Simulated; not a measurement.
Geometry optimisation: input, command and trajectory.

```yaml
crystal:
  lattice:
    - [1.3836537978, 0.7988528926, 4.3528024381]
    - [-1.3836537978, 0.7988528926, 4.3528024381]
    - [0.0, -1.5977057852, 4.3528024381]
  atoms:
    - { symbol: Cu, position: [0.0, 0.0, 0.0] }
    - { symbol: Pt, position: [0.5, 0.5, 0.5] }
basis:
  ecutwfc: 420
kpoints:
  mp_grid: { grid: [18, 18, 18] }
hamiltonian:
  xc: pbe
scf:
  occupations: { method: gaussian, width: 0.1 }
output:
  forces: true
  stress: true
  eigenvalues: true
relax:
  adjacent_minimum: "off"
  f_tol: 0.01
  max_steps: 30
  cell: { stress_tol: 0.1, fix: [volume] }
```

```bash
dft run input.yaml --threads 1 --pin off --max-ram 2560MiB --backend cpu --events-out ev --progress --plain --runs-dir out
```

These are results of DFT PBE, scalar-relativistic, plane waves, PAW, not measurements.

The volume is held at 1.03 times that of the relaxed cell.

Of 3 frames 3 are shown, positions in Å and forces in eV/Å; the SCF threshold varies from step to step. Steps run on the plane waves of an earlier cell, with a Pulay correction in the pressure. The basis is chosen afresh for the last frame, the zero of the energies, and at times for earlier ones too; energy and pressure step there, also at an unchanged geometry.

```xyz
2
Lattice="1.3837 0.7989 4.3528 -1.3837 0.7989 4.3528 0.0000 -1.5977 4.3528" Properties=species:S:1:pos:R:3:forces:R:3 pbc="T T T" step=1 free_energy_over_end_meV_per_atom=0.02 pressure_GPa=-5.38
Cu    0.0000    0.0000    0.0000    0.0000    0.0000    0.0000
Pt    0.0000    0.0000    6.5292    0.0000    0.0000    0.0000
2
Lattice="1.3830 0.7985 4.3572 -1.3830 0.7985 4.3572 0.0000 -1.5969 4.3572" Properties=species:S:1:pos:R:3:forces:R:3 pbc="T T T" step=2 free_energy_over_end_meV_per_atom=0.00 pressure_GPa=-5.37
Cu    0.0000    0.0000    0.0000    0.0000    0.0000    0.0000
Pt    0.0000    0.0000    6.5358    0.0000    0.0000    0.0000
2
Lattice="1.3830 0.7985 4.3572 -1.3830 0.7985 4.3572 0.0000 -1.5969 4.3572" Properties=species:S:1:pos:R:3:forces:R:3 pbc="T T T" step=3 free_energy_over_end_meV_per_atom=0.00 pressure_GPa=-5.37
Cu    0.0000    0.0000    0.0000    0.0000    0.0000    0.0000
Pt    0.0000    0.0000    6.5358    0.0000    0.0000    0.0000
```

Time: 66 s on 1 thread of Arm Neoverse V2, on a shared host, peak memory 0.6 GiB.

Spin–orbit coupling is left out, which can shift energies with elements as heavy as these.